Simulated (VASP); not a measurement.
Runs of VASP 6.6.1 on BiClO. It takes space group P4/nmm (No. 129, tetragonal). Conventional cell: a = 3.886 Å, b = 3.886 Å, c = 7.349 Å, α = 90.00°, β = 90.00°, γ = 90.00°. Bi (site symmetry 4mm) is surrounded by 4 O at 2.31 Å. Cl (site symmetry 4mm) is surrounded by 5 Bi at 3.06 to 3.50 Å and 4 O at 3.24 Å and 4 Cl at 3.50 Å. Around O (site symmetry -4m2) lie 4 Bi at 2.31 Å. 

```csv
level,gap on the mesh (eV),pressure (GPa),relaxed volume (Å³/atom),largest force (eV/Å)
PBEsol+D4,(a),0.0,17.89,0.01
revPBE+D3(BJ),2.75,0.0,18.45,0.01
PBEsol+rVV10,2.54,0.0,18.19,-
RPBE+D3,2.66,0.0,19.68,0.01
revPBE+D3,2.66,0.0,19.44,0.01
revPBE+D4,2.73,0.0,18.52,0.01
RPBE+D3(BJ),(c),0.0,16.30,-
RPBE+D4,2.75,0.0,(b),-
```

Alike in all rows: task relaxation of cell and atoms; potentials or basis VASP PAW PBE potentials, release 64 (Bi_d, Cl, O); no spin polarisation; cell relaxed; k mesh 7 × 7 × 4; cutoff (eV) 600; smearing fermi-dirac 0.05 eV.

Problem. Fill in the values left out.

Solution. (a) 2.59; (b) 18.50; (c) 2.85.

Caveats: the PAW data sets were made with another functional, which shifts forces and pressure a little; spin-orbit coupling is left out, which as a rule narrows the gap of such compounds by several tenths of an eV; an odd mesh through Γ misses points on the zone boundary, where band edges often lie; the volume moved by -12 % from the deposited cell, more than functionals usually miss (some runs).

A k mesh can miss the band edges, and the runs leave out spin-orbit coupling on Bi.

Runs at the PBE level aren't shown here.

Timing: 8 timed runs behind this (inputs of 6 atoms) took 9.2 to 14 min of wall time each (median 11 min), on one MPI rank of AMD EPYC 9R14 (Zen 4). For example: revPBE+D3(BJ) cell relaxation, 9.2 min; revPBE+D4 cell relaxation, 9.9 min; RPBE+D3 cell relaxation, 10 min; revPBE+D3 cell relaxation, 12 min; RPBE+D3(BJ) cell relaxation, 12 min; PBEsol+D4 cell relaxation, 13 min. The times give a sense of scale, and aren't a controlled comparison. The hosts were shared with other jobs.
